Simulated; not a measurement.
Write the native input for the program that does the following.

| Quantity | Value |
| --- | --- |
| Task | single point |
| Functional | PBEsol |
| Potentials or basis | all-electron LAPW, scalar-relativistic |
| Cutoff | 245 eV (chosen from the basis error) |
| Basis error allowed | 0.001 eV/atom |
| k mesh | 8 × 8 × 5 |
| Occupations | fermi-dirac, width 0.05 eV |
| Spin | no spin polarisation |

Crystal: ZrSeS.

```
Zr Se S
1.0
     3.75002    0.00000    0.00000
    -1.87501    3.24762    0.00000
     0.00000    0.00000    6.23482
Zr Se S
1 1 1
Cartesian
  0.0021 -0.0685 0.0937
  1.8580 1.0911 4.7189
  0.0334 2.1536 1.4401
```

The cell comes from a database or a generator and needn't be the stable form of this composition.

The cell isn't the ideal one: atoms moved at random, drawn with an rms of 0.05 Å.

One way to write it, as run:

input.yaml

```yaml
crystal:
  lattice:
    - [3.7500238339, 0.0, 0.0]
    - [-1.8750119169, 3.2476159049, 0.0]
    - [0.0, 0.0, 6.2348208942]
  atoms:
    - { symbol: Zr, position: [-0.009991, -0.021095, 0.015026] }
    - { symbol: Se, position: [0.663443, 0.335956, 0.756867] }
    - { symbol: S, position: [0.34047, 0.663135, 0.230975] }
kpoints:
  mp_grid: { grid: [8, 8, 5] }
scf:
  occupations: { method: fermi_dirac, width: 0.05 }
hamiltonian:
  xc: pbesol
  pseudopotentials: { kind: all_electron, lapw: { basis_error: 0.001 } }
output:
  forces: true
  stress: true
  eigenvalues: true
  populations: true
```

Potentials or basis: all-electron LAPW, scalar-relativistic.

Launch:

```bash
$ dft run input.yaml --threads 2 --pin off --max-ram 8192MiB --backend cpu --events-out ev --progress --plain --runs-dir out
```

Results of the run:

The pressure is -1.3 GPa, the largest force is 0.277 eV/Å and the band gap on the k mesh is 0.68 eV, indirect (least direct gap 1.24 eV). The loewdin charges are Zr +0.76; Se -0.29; S -0.34 e.

Caveat: an odd mesh through Γ misses points on the zone boundary, where band edges often lie.

It took 83 s on 2 threads of Arm Neoverse V2, on a shared host, peak memory 0.87 GiB.
